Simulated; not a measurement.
## Compressing AgPt3: a fit and a missing row

AgPt3, Pm-3m, a = 4.000 Å. The structure is a COD entry; whether it is the stable form wasn't checked. The program: PBE, PAW, 420 eV, Γ-centred 10×10×10 mesh on 4 atoms, Gaussian smearing 0.10 eV; no spin polarisation. Symmetry fixes shape and atoms, so the cell is only scaled; pressure is positive in compression.

```
V (Å³/atom) P (GPa)
     14.075        ?
     14.555    24.72
     15.035    14.83
     15.515     6.69
     15.995     0.00
     16.474    -5.48
     16.954    -9.98
     17.594   -14.74
```

Question: Take V0 = 15.995 Å³/atom, fit the third-order Birch–Murnaghan form to the other rows, and predict the missing pressure.

Answer: With the Eulerian strain f = ½[(V0/V)^(2/3) − 1] and y = P/[3f(1 + 2f)^(5/2)], the form is the line y = B0 + 1.5 B0 (B0′ − 4) f. Rows (f, y): 0.03246, 216.9; 0.02106, 211.7; 0.01026, 206.6; -0.00974, 197.0; -0.01904, 192.5; -0.03077, 187.2. Means f = 0.0007050, y = 201.98; Σ(Δf)² = 0.003004, ΣΔfΔy = 1.420; the slope is their ratio. y = 201.6 + 472.8 f GPa, so B0 = 201.6 GPa and B0′ = 4 + 2 × (472.8)/(3 × 201.6) = 5.56. At V = 14.075, f = 0.04450, y = 222.64 and P = 36.78 GPa. The run gave 36.74 GPa, so the fit is 0.04 GPa too high, a small miss on the scale of the series.

Spin–orbit coupling is left out, which can shift energies with elements as heavy as these.

Cost: 8 runs of about 1.6 core-minutes in all, on Arm Neoverse V1 (shared hosts).